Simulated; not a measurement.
Starting structure of a cell relaxation (symmetry kept):

```
Zn Sn O
1.0
     2.67545    1.54467    4.74148
    -2.67545    1.54467    4.74148
     0.00000   -3.08934    4.74148
Zn Sn O
2 2 6
Direct
  0.28407 0.28407 0.28407
  0.78407 0.78407 0.78407
  0.00184 0.00184 0.00184
  0.50184 0.50184 0.50184
  0.89277 0.21281 0.60711
  0.60711 0.89277 0.21281
  0.21281 0.60711 0.89277
  0.10711 0.71281 0.39277
  0.71281 0.39277 0.10711
  0.39277 0.10711 0.71281
```

All numbers below come from DFT PBE, scalar-relativistic, plane waves, PAW.

Plane waves to 420 eV, a k mesh through Γ of 6×6×6 on the computed 10-atom cell and Gaussian smearing (0.02 eV); no spin polarisation.

Problem. What does it relax to?

Solution. The volume goes down by 0.05 Å³/atom to 11.71 Å³/atom, and the energy falls by 0.2 meV/atom. Final structure:
Space group R3c:H (No. 161). a = 5.342 Å, b = 5.342 Å, c = 14.210 Å, α = 90.00°, β = 90.00°, γ = 120.00°
```json
{"atom": "Zn", "site": "6a", "symmetry": "3.", "x": "0.6667", "y": "0.3333", "z": "0.0499"}
{"atom": "Sn", "site": "6a", "symmetry": "3.", "x": "0.6667", "y": "0.3333", "z": "0.3315"}
{"atom": "O", "site": "18b", "symmetry": "1", "x": "0.2978", "y": "0.9889", "z": "0.0956"}
```

Timing: a run of the PBE cell relaxation behind this (10 atoms in its input) took 3 min (wall time) on 2 threads of Arm Neoverse N1, with a peak memory of 0.54 GiB. Command: `dft run input.yaml --threads 2 --pin off --max-ram 5120MiB --backend cpu --events-out ev --progress --plain --runs-dir out`. The host was shared, so the time is rough. The program was a development build.
